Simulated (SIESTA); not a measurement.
Crystal: Sn2Ir.

```
Ir Sn
1.0
     0.00000    3.16900    3.16900
     3.16900    0.00000    3.16900
     3.16900    3.16900    0.00000
Ir Sn
1 2
Cartesian
  0.0000 0.0000 0.0000
  4.7535 4.7535 4.7535
  1.5845 1.5845 1.5845
```

- Program: SIESTA 5.4.2
- Task: single point
- Functional: PBE
- Potentials or basis: PseudoDojo 0.4 standard (PBE files)
- Basis: DZP (energy shift 0.003 Ry; two zetas on semicore shells)
- Grid cutoff: 800 Ry
- Energy shift: 0.003 Ry
- k mesh: 7 × 7 × 7
- Occupations: fermi-dirac, width 0.05 eV
- Spin: no spin polarisation

On this cell: pressure 7.7 GPa; largest force zero by symmetry; band gap on the k mesh none (metal or under the smearing width).

The same run follows on a disturbed copy (atoms moved at random, drawn with an rms of 0.05 Å):

```
Ir Sn
1.0
     0.00000    3.16900    3.16900
     3.16900    0.00000    3.16900
     3.16900    3.16900    0.00000
Ir Sn
1 2
Direct
  0.98567 0.01274 0.99549
  0.75928 0.74769 0.73620
  0.24717 0.25754 0.24594
```

Question: What does the disturbed cell give?

Answer: The energy (extrapolated to zero smearing) moves by +11.5 meV/atom; pressure 8.0 GPa; largest force 0.651 eV/Å; band gap on the k mesh none (metal or under the smearing width).

Forces on the atoms (eV/Å):
```
Ir  -0.469  0.398  0.186
Sn   0.603 -0.225 -0.096
Sn  -0.134 -0.174 -0.090
```

Stress tensor (GPa, compression positive):
```
 8.08 -0.07  0.05
-0.07  7.91 -1.25
 0.05 -1.25  7.97
```

Caveats: short orbitals over semicore shells can move pressures by several GPa; the valence orbitals were made in a potential fitted to the semicore shell under them, which widens gaps by tenths of an eV or more; the basis of atomic orbitals isn't converged, which shifts pressures, moduli and gaps.

Of two timed runs behind this (PBE single point; inputs of 3 atoms), the shorter took 95 s of wall time and the longer 99 s, on one thread of Intel Xeon Platinum 8488C (Sapphire Rapids). Launch command of the longer: `siesta Sn2Ir.fdf > Sn2Ir.out 2>&1`. The hosts were shared with other jobs, which can slow a run.
